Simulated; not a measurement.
input.yaml

```yaml
crystal:
  lattice:
    - [0.0, 3.4716288273, 3.4716288273]
    - [3.4716288273, 0.0, 3.4716288273]
    - [3.4716288273, 3.4716288273, 0.0]
  atoms:
    - { symbol: Na, position: [0.25, 0.25, 0.25] }
    - { symbol: Na, position: [0.75, 0.75, 0.75] }
    - { symbol: Te, position: [0.0, 0.0, 0.0] }
basis:
  ecutwfc: 420
kpoints:
  mp_grid: { grid: [6, 6, 6] }
hamiltonian:
  xc: pbesol
scf:
  occupations: { method: gaussian, width: 0.02 }
output:
  forces: true
  stress: true
  eigenvalues: true
```

Run as
```bash
dft run input.yaml --threads 1 --pin off --max-ram 2560MiB --backend cpu --events-out ev --progress --plain --runs-dir out
```

These are results of an electronic-structure code, DFT PBEsol, scalar-relativistic, plane waves, PAW, not measurements.

From the run's log, abridged:

```
Pseudopotentials: kind: paw
Pseudopotential: Na, paw, valence charge 9, recommended cutoff 420 eV (normal)
Pseudopotential: Te, paw, valence charge 16, recommended cutoff 420 eV (normal)
Functional definition: PBEsol
Crystal: 3 atoms, lattice volume = 83.682 Å³
Basis set: ecut = 420 eV, 1639 PW (Γ), exchange–correlation on 72×72×72 points (8 copies of the dense FFT grid, shifted against one another)
Bands: 21, of which v1, the nominal top of the filled ones, is band 17 counted from 1 (16 counted from 0)
Symmetry: 48 space group operations
Space group: Fm-3m (ITA 225), of the structure as read, at distance tolerance 4.4e-5 Å
k-points: 16 of 216
Initial density: superposition of atomic densities (neutral atoms: chi_scale 0, normalization atom), corrected by the library's trained network
Initial wavefunctions: pseudopotential atomic-orbital guess
Functional: x = pbesol(κ = 0.804, μ = 0.12345679), c = pbesol(β = 0.046)
SCF iter   1: F=—  HF=-9855.855129 eV  |F-HF|=—  |Δ(HF+E_count)|=         —  Δρ=2.64e-3  dr2=7.14e-3  ethr=1.77e-3  ⟨swp⟩=6.2  Hψ=1589  notcnv=0
SCF iter   2: F=—  HF=-9855.851124 eV  |F-HF|=—  |Δ(HF+E_count)|=   4.01e-3  Δρ=8.01e-4  dr2=3.12e-4  ethr=2.10e-5  ⟨swp⟩=3.5  Hψ=799  notcnv=0
SCF iter   3: F=—  HF=-9855.851191 eV  |F-HF|=—  |Δ(HF+E_count)|=   6.78e-5  Δρ=2.81e-4  dr2=4.50e-5  ethr=9.17e-7  ⟨swp⟩=2.0  Hψ=462  notcnv=0
SCF iter   4: F=—  HF=-9855.851233 eV  |F-HF|=—  |Δ(HF+E_count)|=   4.11e-5  Δρ=6.07e-5  dr2=1.76e-6  ethr=1.32e-7  ⟨swp⟩=2.0  Hψ=388  notcnv=0
SCF iter   5: F=-9855.851233 eV  HF=-9855.851233 eV  |F-HF|=1.02e-10  |Δ(HF+E_count)|=   8.64e-8  Δρ=3.68e-6  dr2=1.22e-8  ethr=5.18e-9  ⟨swp⟩=2.0  Hψ=608  notcnv=0
SCF iter   6: F=-9855.851233 eV  HF=-9855.851233 eV  |F-HF|=1.31e-9  |Δ(HF+E_count)|=   4.23e-9  Δρ=1.09e-6  dr2=8.42e-10  ethr=3.58e-11  ⟨swp⟩=2.1  Hψ=1250  notcnv=0
SCF 1 converged in 6 iterations: F = -9855.851233 eV  dr2 = 8.42e-10
SCF converged after 6 iterations
Free energy (F): -9855.851233 eV
Harris-Foulkes:  -9855.851233 eV  (|F-HF|=1.31e-9)
Internal energy: -9855.851233 eV  (E = F + TS)
E sigma→0 (E₀):  -9855.851233 eV
Fermi energy:    5.009317 eV
--- Per-component energies (eV) ---
  E_band       = -712.793947
  E_kinetic    = 425.521288
  E_local      = -4128.670811  (includes V_loc(G=0)·N_el)
  E_nonlocal   = -74.886713
  E_hartree    = 1865.111651
  E_xc         = -201.807387
  E_vxc        = -205.723452  (∫ρ·V_xc dr)
  E_paw        = -5092.270293  (= ΣΔE_a)
  E_vpaw       = -459.256985  (= ΣTr[D̂ρ^β])
  E_aug_tail   = -0.000217  (compensation charges beyond the density's cutoff)
  E_ewald      = -2649.332953
  E_core_change = 0.484203  (= ΣΔE_core)
  E_smearing   =  0.000000  (= −TS)
--- Forces (eV/Å), atoms counted from 1 ---
  atom   1  Na     0.00000000     0.00000000     0.00000000
  atom   2  Na     0.00000000     0.00000000     0.00000000
  atom   3  Te     0.00000000     0.00000000     0.00000000
--- Stress (GPa, compression-positive) ---
        3.423002       0.000000       0.000000
        0.000000       3.423002       0.000000
        0.000000       0.000000       3.423002
  P = ⅓ Tr σ = 3.4230 GPa (34.230 kbar)
--- Band table (eV; the first three rows and the last of 16) ---
  k-point 0: bands = ["-46.6829", "-46.6772", "-30.7430", "-30.7430", "-30.7430", "-30.7334", "-30.7334", "-18.7911", "-18.7911", "-18.7911", "-18.7590", "-18.7590", "-18.7590", "-5.6554", "3.8220", "3.8220", "3.8220", "6.1965", "9.8327", "9.8327", "9.8327"]
  k-point 1: bands = ["-46.6825", "-46.6776", "-30.7430", "-30.7430", "-30.7429", "-30.7334", "-30.7334", "-18.7900", "-18.7891", "-18.7891", "-18.7621", "-18.7613", "-18.7613", "-5.5762", "3.0386", "3.7618", "3.7618", "7.0077", "9.7209", "9.9947", "9.9947"]
  k-point 2: bands = ["-46.6815", "-46.6786", "-30.7429", "-30.7429", "-30.7427", "-30.7334", "-30.7334", "-18.7864", "-18.7836", "-18.7836", "-18.7700", "-18.7674", "-18.7674", "-5.4071", "2.0529", "3.6506", "3.6506", "7.6243", "9.6550", "9.6550", "10.0099"]
  k-point 15: bands = ["-46.6805", "-46.6796", "-30.7427", "-30.7427", "-30.7426", "-30.7334", "-30.7333", "-18.8064", "-18.8008", "-18.7878", "-18.7652", "-18.7530", "-18.7513", "-5.2047", "2.1012", "2.7112", "2.9751", "7.4892", "9.0896", "10.5342", "11.1261"]
```

Self-consistency was reached.

It took 2.5 s on 1 thread of Arm Neoverse V1, with other jobs on the host, peak memory 0.32 GiB.